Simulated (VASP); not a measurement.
Set up this calculation in VASP 6.6.1, as the native input.

```yaml
Task: relaxation of cell and atoms
Functional: PBEsol
Potentials_or_basis: VASP PAW PBE potentials, release 64 (Cu, O)
Cutoff: 600 eV
k_mesh: 6 × 6 × 6
Occupations: fermi-dirac, width 0.05 eV
Spin: no spin polarisation
Further_INCAR_settings: ALGO = Fast; EDIFF = 1e-06; IBRION = 2; EDIFFG = -0.005; NSW = 40; ISIF = 3
```

The structure of Cu2O (Cuprite) lies in POSCAR:

```
Cu2O
1.0
    4.2600000000      0.0000000000      0.0000000000
    0.0000000000      4.2600000000      0.0000000000
    0.0000000000      0.0000000000      4.2600000000
Cu O
4 2
Direct
    0.7500000000      0.2500000000      0.7500000000
    0.7500000000      0.7500000000      0.2500000000
    0.2500000000      0.7500000000      0.7500000000
    0.2500000000      0.2500000000      0.2500000000
    0.5000000000      0.5000000000      0.5000000000
    0.0000000000      0.0000000000      0.0000000000
```

These files were run (other wordings do the same):

INCAR

```
ALGO = Fast
EDIFF = 1E-6
EDIFFG = -0.005
ENCUT = 600
GGA = PS
IBRION = 2
ISIF = 3
ISMEAR = -1
LASPH = True
LCHARG = False
LREAL = False
LWAVE = False
NELM = 100
NSW = 40
PREC = Accurate
SIGMA = 0.05
```

KPOINTS

```
k-points
0
Gamma
  6 6 6
```

Potentials or basis: VASP PAW PBE potentials, release 64 (Cu, O).

Run with:

```sh
$ cat potpaw_PBE.64/Cu/POTCAR potpaw_PBE.64/O/POTCAR > POTCAR
$ mpirun -np 1 vasp_std > vasp.out
```

Results of the run:

| Quantity | Value |
| --- | --- |
| Relaxed volume | 12.63 Å³/atom |
| Relaxed cell | a = 4.232 Å, b = 4.232 Å, c = 4.232 Å, α = 90.00°, β = 90.00°, γ = 90.00° |
| Space group after relaxing (to 0.05 Å) | Pn-3m (No. 224) |
| Energy gained by relaxing | 2.1 meV/atom |
| Ionic steps | 5 |
| Pressure after relaxing | 0.0 GPa |
| Band gap on the k mesh | 0.55 eV, direct |

Caveat: the PAW data sets were made with another functional, which shifts forces and pressure a little.

Wall time 3.5 min on 1 thread of Intel(R) Xeon(R) Platinum 8559C (Emerald Rapids), with other jobs on the host, peak memory 0.22 GiB.
